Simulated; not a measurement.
# NMR crystallography of H4BrN: given against relaxed positions

Start: a structure deposited in the COD.

Space group P4/nmm:1 (No. 129); a = 5.8260, c = 4.1360 Å.

```csv
site,Wyckoff,site symmetry,x,y,z
H,8i,.m.,0.0000,0.1470,0.1470
Br,2c,4mm,0.0000,0.5000,0.4700
N,2a,-4m2,0.0000,0.0000,0.0000
```

One atom of each set is listed.

Computed with an electronic-structure code: DFT, PBE, plane waves and PAW (field gradients read without the response of the frozen cores, which leaves them typically 4 to 6 % off), scalar-relativistic, 420 eV cutoff, Γ-centred 5×5×7 k-points, Fermi–Dirac smearing 0.02 eV.

The largest force at the start is 0.28 eV/Å. Relaxing the ions at fixed cell moves them by 0.186 Å at most (atom 9, Br) and 0.077 Å rms. End positions:

H (0.0000, 0.1472, 0.1440)
Br (0.0000, 0.5000, 0.4251)
N (0.0000, 0.0000, 0.0000)

```tsv
site	moved (Å)	first shell before	first shell after	V_zz before (10²¹ V/m²)	η before
H	0.013	1 N at 1.05 Å	1 N at 1.04 Å	2.56	0.00
Br	0.186	4 H at 2.45 Å	4 H at 2.36 Å	-1.50	0.00
N	0.000	4 H at 1.05 Å	4 H at 1.04 Å	0.067	0.00
```

(1) What are V_zz and η after the relaxation?

Answers

(1) 

```tsv
site	V_zz after	η after	change of V_zz
H	2.67	0.00	+0.11
Br	-3.67	0.00	-2.17
N	-0.067	0.00	-0.13
```

The largest change of V_zz is on Br, from -1.50 to -3.67. In per cent, |V_zz| changes by +4 on H, +145 on Br (all sites that start above 0.5). V_zz changes sign on N (same axis).

The lattice is static: at room temperature ammonium may turn and average the couplings of its hydrogen.

Time and hardware: of two timed runs behind this (inputs of 12 atoms), the shorter took 3.9 s of wall time and the longer 11 s, on one thread of Intel Xeon 6975P-C (Granite Rapids). Launch command: `dft run input.yaml --threads 1 --pin off --max-ram 3072MiB --backend cpu --events-out ev --progress --plain --runs-dir out`. The hosts were shared with other jobs. The program was a development build.
